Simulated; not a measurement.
**Structures of Co3W: which is lowest?**

Plane-wave DFT with scalar-relativistic PAW potentials, cutoff 500 eV, Γ-centred meshes chosen by cell and gap, Gaussian smearing with energies taken to zero width. Every cell was relaxed (cell and atoms) in a run of its own, within the symmetry of its start. Functional: r2SCAN.

Relaxed structures (starts from databases or built by putting these elements on another compound's sites):
A. Pm-3m, 4 atoms in the computed cell, a = 3.565 Å; sites (symmetry × multiplicity) Co 4/mm.m × 3, W m-3m × 1; start: database
B. P6_3/mmc, 8 atoms in the computed cell, a = 5.052 Å, c = 4.110 Å; sites (symmetry × multiplicity) Co mm2 × 6, W -6m2 × 2; start: database
C. Pm-3n, 8 atoms in the computed cell, a = 4.559 Å; sites (symmetry × multiplicity) Co -4m.2 × 6, W m-3. × 2; start: built

**Question.** Rank them by energy. Could pressure change the order?

**Answer.**
```tsv
structure	group	E − E(lowest) (meV/atom)	V (Å³/atom)	gap on mesh (eV)
B	P6_3/mmc	0.0	11.36	0.00
A	Pm-3m	41	11.32	0.00
C	Pm-3n	108	11.84	0.00
```

B is lowest, 41 meV/atom under A. The two lowest differ in volume by under 3 %, too little for a first-order estimate of what pressure does to that pair (other pairs aren't weighed here); with rigid cells even 3 % in favour of the higher one would need about 19 GPa. Other structures may lie lower than all of these, and vibrations aren't counted.

The state reached may not be the lowest one. Spin-orbit coupling is left out, which matters for the bands of heavy elements. Magnetic cells started from one order each; another order can shift an energy by tens of meV per atom.

Timing: 3 timed runs behind this (r2SCAN cell relaxation; inputs of 4 to 8 atoms) needed 2.3 to 11 min of wall time each, on 1 to 4 threads of various AMD EPYC and Intel Xeon processors. Launch command of the longest: `dft run input.yaml --threads 4 --pin off --max-ram 10240MiB --backend cpu --events-out ev --progress --plain --runs-dir out`. The hosts were shared with other jobs. The program was a development build.
